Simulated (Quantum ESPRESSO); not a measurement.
Crystal: CSO.

```
S O C
1.0
     3.29399    1.90179    2.02352
    -3.29399    1.90179    2.02352
     0.00000   -3.80357    2.02352
S O C
1 1 1
Direct
  0.54100 0.54100 0.54100
  0.99149 0.99149 0.99149
  0.79770 0.79770 0.79770
```

The cell comes from a database or a generator and needn't be the stable form of this composition.

Base run:

| Quantity | Value |
| --- | --- |
| Program | Quantum ESPRESSO 7.5 |
| Functional | LDA |
| Potentials or basis | GBRV 1.5 LDA |
| Cutoff | 612 eV |
| Density cutoff | 4898 eV |
| k mesh | 7 × 7 × 7 |
| Occupations | fermi-dirac, width 0.05 eV |
| Spin | no spin polarisation |

Its results: band gap on the k mesh 4.79 eV, indirect (least direct gap 4.93 eV); pressure -2.2 GPa; largest force 1.101 eV/Å.

Question: The run is repeated on the same cell with these changes: functional from LDA to PBEsol; potentials or basis from GBRV 1.5 LDA to GBRV 1.5 PBEsol. What comes out?

Answer: Band gap on the k mesh 4.91 eV, indirect (least direct gap 5.04 eV); pressure -0.5 GPa; largest force 0.640 eV/Å.

Caveats: forces of over 1 eV/Å show positions far from the minimum, so gaps and moduli don't describe the material at rest (some runs).

Not every run made on this cell is shown here.

Wall-clock times with 3 atoms in the input: PBEsol band structure, 32 s; LDA band structure, 33 s. They ran on 2 MPI ranks of Arm Neoverse V2. Each time covers all that its run computed. The hosts were shared with other jobs.
